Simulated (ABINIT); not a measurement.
Runs of ABINIT 10.8.3 (patched build) on ScF3. The structure is cubic, space group Pm-3m (No. 221). Conventional cell: a = 4.012 Å, b = 4.012 Å, c = 4.012 Å, α = 90.00°, β = 90.00°, γ = 90.00°. Around Sc (site symmetry m-3m) lie 6 F at 2.01 Å. Around F (site symmetry 4/mmm) lie 2 Sc at 2.01 Å. 

```tsv
task	level	potentials or basis	k mesh	mesh quality	gap on the mesh (eV)	pressure (GPa)
band structure	rPW86PBE	JTH PAW PBE v2.0	7 × 7 × 7	not flagged	6.35	4.8
band structure	LDA-VWN	JTH PAW LDA v2.0	7 × 7 × 7	not flagged	6.24	-3.0
band structure	SOGGA	JTH PAW PBE v2.0	7 × 7 × 7	not flagged	6.32	(b)
single point	PBE	JTH PAW PBE v2.0	6 × 6 × 6	not flagged	6.34	3.8
single point	PBE	JTH PAW PBE v2.0	3 × 3 × 3	coarse	(a)	3.8
```

Alike in all rows: no spin polarisation; cell as given; cutoff (eV) 626; smearing fermi-dirac 0.05 eV.

Task: Estimate the missing entries.

Result: (a) 6.48; (b) 0.8.

Caveats: some runs use coarse meshes; the atomic spheres overlap; the PAW data sets were made with another functional, which shifts forces and pressure a little (some runs); an odd mesh through Γ misses points on the zone boundary, where band edges often lie (some runs).

Wall-clock times with 4 atoms in the input: PBE single point (2 runs), 19 to 67 s each; LDA-VWN band structure, 81 s; rPW86PBE band structure, 1.8 min; SOGGA band structure, 1.8 min. They ran on one thread of Arm Neoverse V2. Launch command: `abinit run.abi > log 2>&1`. The times give a sense of scale, and aren't a controlled comparison. The hosts were shared with other jobs.
